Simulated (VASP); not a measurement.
# Equation of state: smearing width (eV) in 8 materials

VASP 6.6.1, equation of state, ISMEAR = 1. Wanted: equilibrium volume within 0.2 %; bulk modulus within 1 %.

Each entry is the loosest tested value from which on all tighter ones lie within half of the tolerance of the tightest run of that material's series.

| Material | Functional | Equilibrium volume: smearing width (eV) | Bulk modulus: smearing width (eV) |
|---|---|---|---|
| Ag (Fm-3m) | rev-vdW-DF2 | ≤ 0.4 | 0.15 |
| Pb (Fm-3m) | optB86b-vdW | 0.1 | 0.1 |
| Ni (Im-3m) | PBEsol | 0.3 | 0.1 |
| Mo (Im-3m) | optB86b-vdW | ≤ 0.4 | 0.15 |
| Ca (Immm) | revPBE | 0.15 | 0.15 |
| Li (Im-3m) | PBE | ≤ 0.4 | 0.3 |
| Pd (Fm-3m) | rSCAN | ≤ 0.4 | 0.3 |
| Ni (Fm-3m) | PBEsol+U | ≤ 0.4 | 0.2 |

A ≤ means that even the loosest run tried was enough; a > means that the value before the tightest run was still off, so the need isn't settled.

In 6 of the 8 materials the bulk modulus asks for a tighter value than the equilibrium volume, and in 2 both need the same.

Timing: 8 timed runs behind this took 14 to 88 min of wall time each (median 31 min), on 1 to 8 MPI ranks of various AMD EPYC and Intel Xeon processors. Among them: PBE relaxation, 14 min on 2 MPI ranks; rSCAN relaxation, 88 min on one MPI rank. Each time covers all that its run computed. The hosts were shared with other jobs.
